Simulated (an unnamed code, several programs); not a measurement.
SrMg2Bi2 (P-3m1) from a database of computed structures, relaxed with r2SCAN in the unnamed code (plane waves, PAW): space group P-3m1 (No. 164), trigonal; a = 4.817 Å, c = 7.988 Å in the conventional setting, 32.10 Å³ an atom. Sr has 6 Bi at 3.44 Å; Mg has 4 Bi at 2.94–2.96 Å; Bi has 4 Mg at 2.94–2.96 Å and 3 Sr at 3.44 Å. The cell was then scaled with its shape and fractional coordinates held, which makes it stiffer than a relaxed compression. (Simulation; spin polarisation is off.)

```
V (Å³/atom)  E (meV/atom)
     30.173         15.32
     32.099          0.00
     33.062          3.29
     34.025         12.51
```

(1) Pass a cubic E = c₀ + c₁u + c₂u² + c₃u³, with u = V − 32.340 Å³, through these points.

(2) Where is the minimum, and what bulk modulus follows?

(3) Predict the energy and the pressure at the withheld volume, 31.136 Å³.

## Answers

(1) c₀ = 0.21, c₁ = +1.756, c₂ = 3.613, c₃ = -0.1918 (meV and Å³).

(2) dE/du = 0 at u = -0.239, so V₀ = 32.10 Å³. B = V₀ d²E/dV² = 32.10 × (2c₂ + 6c₃u) = 32.10 × 7.500 = 241 meV/Å³, and 1 meV/Å³ is 0.16022 GPa: 39 GPa. A third-order Birch-Murnaghan fit to all five points gives 32.10 Å³ and 38 GPa.

(3) With u = -1.204: E ≈ 3.67 meV and P = −dE/dV ≈ +1.25 GPa. The run gives 3.62 meV and, from its stress, +1.24 GPa.

Timing: 5 of the runs behind this (r2SCAN single point; inputs of 5 atoms) needed 16 to 18 s of wall time each (median 17 s), on 2 threads of Arm Neoverse N1. Launch command: `dft run input.yaml --threads 2 --pin off --max-ram 3686MiB --backend cpu --events-out ev --progress --plain --runs-dir out`. The hosts were shared, and the unnamed code was a development build.
